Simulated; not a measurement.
**Ni3Se2**

```
CELL_PARAMETERS angstrom
3.00733 1.73628 2.42852
-3.00733 1.73628 2.42852
0.00000 -3.47256 2.42852
ATOMIC_POSITIONS crystal
Ni 0.00000 0.25000 0.75000
Ni 0.75000 0.00000 0.25000
Ni 0.25000 0.75000 0.00000
Se 0.26000 0.26000 0.26000
Se 0.74000 0.74000 0.74000
```

Atom numbers follow the list: Ni1, Ni2, Ni3, Se4, Se5.

Conventional cell: a = 6.015 Å, b = 6.015 Å, c = 7.286 Å, α = 90.00°, β = 90.00°, γ = 120.00°. Ni (atom 1) has 4 Se at 2.36 to 2.42 Å and 4 Ni at 2.58 to 2.60 Å as nearest neighbours. Around Se (atom 4) lie 6 Ni at 2.36 to 2.42 Å.

The cell is COD entry 9009243, as deposited and not checked against the literature; nothing was relaxed.

Levels of theory: DFT, PBE, all-electron LAPW, scalar-relativistic; DFT, PBE, PAW with the program's default frozen-core files, scalar-relativistic.

For LAPW: a Γ-centred 7×7×7 k mesh, Fermi–Dirac smearing of 0.05 eV, basis error target 0.5 meV/atom, spin-polarised from start moments Ni1 1.5, Ni2 1.5, Ni3 1.5 μB (the moments died away, and the run ended non-magnetic). PAW takes a cutoff of 420 eV at this cell. The runs share mesh, smearing and spin set-up. Values come from LAPW unless marked.

```
Pressure at this cell : 0.11 GPa
Volume per atom       : 15.22 Å³
```

Task: Density of states at the Fermi level (0.2 eV bin): what does the calculation give?

Result: 2.05 states/eV per cell.

Task: Predict this quantity. Stress xx, yy, zz (compression positive).

Result: 0.72, 0.72, -1.13 GPa.

Task: Give the computed value. Bader charges (from the PAW run).

Result: Ni1 +0.24, Se4 -0.36 e.

Task: Predict this quantity. Band gap.

Result: none: bands cross the Fermi level, a metal.

Task: Give the computed value. Largest force.

Result: 0.260 eV/Å on Se4.

Task: Predict this quantity. Löwdin charges (with 0.77 e of the cell spilling out of the atomic basis, so their sizes and signs hang on that basis).

Result: Ni1 0.47, Se4 -0.32 e.

Of two timed runs behind this (inputs of 5 atoms), the shorter took 44 s of wall time and the longer 2.8 min, on 2 threads (processor not recorded). The program was a development build.
